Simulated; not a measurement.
**CaF₂: a vibration from a frozen displacement**

All numbers below come from DFT PBE, scalar-relativistic, plane waves, PAW. Settings: plane waves to 420 eV, k-mesh 8×8×8 (Γ-centred), Gaussian smearing 0.05 eV. No spin polarisation. Energies are free energies at this smearing, counted from the undisturbed cell; pressure is positive in compression.

Zero of the scan (as given, not relaxed at this level; it stands at 2.2 GPa):

```
CELL_PARAMETERS angstrom
0.00000 2.73125 2.73125
2.73125 0.00000 2.73125
2.73125 2.73125 0.00000
ATOMIC_POSITIONS crystal
Ca 0.00000 0.00000 0.00000
F 0.25000 0.25000 0.25000
F 0.75000 0.75000 0.75000
```

Every F atom is moved by x along the Cartesian unit vector (0.000, 0.000, 1.000); the cell and all other atoms stay fixed. The cell's volume is 40.75 Å³; the moved atoms weigh 37.997 u together and the others 40.078 u. Some rows repeat others by symmetry and weren't run.

```csv
x (Å),ΔE (meV/cell),total force on the moved atoms along the move (eV/Å),pressure (GPa)
-0.3000,199.35,1.3540,5.7419
-0.2625,151.92,1.1758,4.9158
-0.2250,111.14,1.0002,4.1951
-0.1875,76.88,0.8276,3.5822
-0.1500,49.03,0.6578,3.0792
-0.1125,27.51,0.4908,2.6866
-0.0750,12.20,0.3258,2.4056
-0.0375,3.05,0.1626,2.2369
0.0000,0.00,0.0000,2.1811
0.0375,3.05,-0.1626,2.2369
0.0750,12.20,-0.3258,2.4056
0.1125,27.51,-0.4908,2.6866
0.1500,49.03,-0.6578,3.0792
0.1875,76.88,-0.8276,3.5822
0.2250,111.14,-1.0002,4.1951
0.2625,151.92,-1.1758,4.9158
0.3000,199.35,-1.3540,5.7419
```

**Question.** What frequency belongs to this motion?

**Answer.** The force constant is k = −dF/dx = 4.336 eV/Å², from the parabola through x = -0.0375, 0 and 0.0375. In every cell the moved atoms swing against the rest, so the mass is μ = m₁m₂/(m₁ + m₂) = 19.505 u, and ν̃ = 521.5 cm⁻¹ × √(|k|/μ) = 246 cm⁻¹, at this cell's pressure of 2.2 GPa. To first order in x, and within 1 %, the force on every atom lies along the move and, within each of the two groups, in proportion to the atom's mass, so this is itself a mode at the zone centre of this cell, taken without macroscopic field (the transverse frequency in a polar insulator).

**Question.** How far does the harmonic law reach?

**Answer.** At x = -0.300 Å, kx²/2 = 195.12 meV against the computed 199.35 meV (+2.2 %): the well is still close to harmonic there.

**Question.** The pressure changes with x². What does that say about the frequency under compression?

**Answer.** With E = k(V)x²/2, k ∝ V^(−2γ) and x scaling with the cell as V^(1/3), P − P0 = −∂E/∂V = (2γ − 2/3) ΔE/V. At x = 0.0750 Å, V(P − P0) = 40.75 × 0.22451 / 160.2 eV = 57.10 meV and ΔE = 12.20 meV, so γ = 1/3 + V(P − P0)/(2ΔE) = 2.67. This is the Grüneisen parameter of the motion under uniform scaling of the cell: shrinking the cell evenly by 1 % in volume raises the frequency by about 2.67 %.

The scan describes a stable, slightly hardening polar mode: the restoring force per unit displacement rises steadily out to the largest amplitude. Because the fluorine sublattice moves rigidly, F–F distances don't change, and the short-range restoring force comes mainly from Ca–F contacts, some of which are compressed as others stretch. Closed-shell repulsion at these contacts outweighs the dipolar Coulomb interaction, which softens a transverse polar mode. The repulsion steepens much faster on compression than the Coulomb term, which probably explains the large Grüneisen parameter of 2.67.

The 246 cm⁻¹ lies somewhat below the measured transverse infrared mode of fluorite, although the cell is practically at the experimental lattice constant. An overexpanded lattice therefore can't be the cause; PBE probably makes the balance of repulsion and polarisation slightly too soft. Relaxing the cell to zero pressure would expand it and should lower the frequency further, widening the gap. The near-harmonic well doesn't establish a small linewidth, since decay into other phonons depends on couplings this single-mode path doesn't sample.

Timing: 9 of the runs behind this (PBE single point; inputs of 3 atoms) took 1.5 to 4.8 s of wall time each (median 3.4 s), on one thread of Arm Neoverse V1. Launch command: `dft run input.yaml --threads 1 --pin off --max-ram 2560MiB --backend cpu --events-out ev --progress --plain --runs-dir out`. The hosts were shared, and the program was a development build.
